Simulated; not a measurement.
**Density of states of CdI2**

```cif
data_structure
_symmetry_space_group_name_H-M 'P6_3mc'
_symmetry_Int_Tables_number 186
_cell_length_a 4.2400
_cell_length_b 4.2400
_cell_length_c 13.6700
_cell_angle_alpha 90.000
_cell_angle_beta 90.000
_cell_angle_gamma 120.000
_cell_volume 212.83
loop_
_atom_site_label
_atom_site_type_symbol
_atom_site_symmetry_multiplicity
_atom_site_Wyckoff_symbol
_atom_site_fract_x
_atom_site_fract_y
_atom_site_fract_z
_atom_site_occupancy
Cd1 Cd 2 b 0.33333 0.66667 0.00000 1
I1 I 2 b 0.33333 0.66667 0.37500 1
I2 I 2 a 0.00000 0.00000 0.62500 1
```

The runs use the primitive cell with vectors (4.240, 0.000, 0.000), (-2.120, 3.672, 0.000), (0.000, 0.000, 13.670) Å, to which the k mesh refers.

The cell is COD entry 9009138, as deposited and not checked against the literature; nothing was relaxed. Its inner coordinates are ideal values, not refined ones.

Spin–orbit coupling is left out, though it moves levels of the heavy atoms by tenths of an eV or more.

Level of theory: DFT, PBE, all-electron LAPW, scalar-relativistic.

Numerical set-up: a Γ-centred 6×6×2 k mesh, Fermi–Dirac smearing of 0.01 eV, basis error target 0.5 meV/atom, no spin polarisation.

States per eV and cell, averaged over 0.6 eV, from -12.5 to 6.5 eV, with energies (bin centres) from the valence-band top; empty bins are left out. The partial columns, the largest 4 alone, are projections on Löwdin-orthogonalised atomic shells (those that the program's projection atoms carry: the occupied ones and, for some elements, an empty d or f shell; other empty shells have no column), summed over atoms of an element. Weights on diffuse s and p shells depend on that basis and aren't pure angular character.

| E (eV) | total | I 5p | Cd 4d | I 5s | Cd 5s |
| --- | --- | --- | --- | --- | --- |
| -12.3 | 0.34 | 0.00 | 0.00 | 0.28 | 0.06 |
| -11.7 | 12.99 | 0.09 | 0.34 | 12.15 | 0.40 |
| -7.5 | 33.33 | 0.55 | 32.42 | 0.32 | 0.02 |
| -3.9 | 4.63 | 2.84 | 0.06 | 0.15 | 1.56 |
| -3.3 | 2.13 | 1.36 | 0.02 | 0.16 | 0.58 |
| -2.7 | 4.19 | 3.99 | 0.04 | 0.02 | 0.02 |
| -2.1 | 5.16 | 4.89 | 0.05 | 0.02 | 0.04 |
| -1.5 | 6.97 | 6.64 | 0.04 | 0.03 | 0.04 |
| -0.9 | 7.84 | 7.51 | 0.14 | 0.02 | 0.03 |
| -0.3 | 9.09 | 8.79 | 0.21 | 0.00 | 0.02 |
| 2.1 | 0.03 | 0.01 | 0.00 | 0.00 | 0.02 |
| 2.7 | 3.06 | 1.11 | 0.00 | 0.04 | 1.60 |
| 3.3 | 3.58 | 1.32 | 0.00 | 0.11 | 1.81 |
| 4.5 | 0.13 | 0.00 | 0.00 | 0.00 | 0.00 |
| 5.1 | 2.82 | 0.07 | 0.00 | 0.01 | 0.06 |
| 5.7 | 3.83 | 0.12 | 0.00 | 0.01 | 0.06 |
| 6.3 | 7.52 | 0.18 | 0.00 | 0.01 | 0.06 |

Q: Which of the resolved shells contributes most in the top eV of the valence band?

A: I 5p, with 96 % of all states there; Cd 4d follows with 2 %.

Q: Where is the centre of the filled Cd 4d states between -13 eV and the top of the filled states?

A: -7.38 eV from the valence-band top.

Run time: the run behind this (6 atoms in its input) took 90 s of wall time on 2 threads (processor not recorded). The program was a development build.
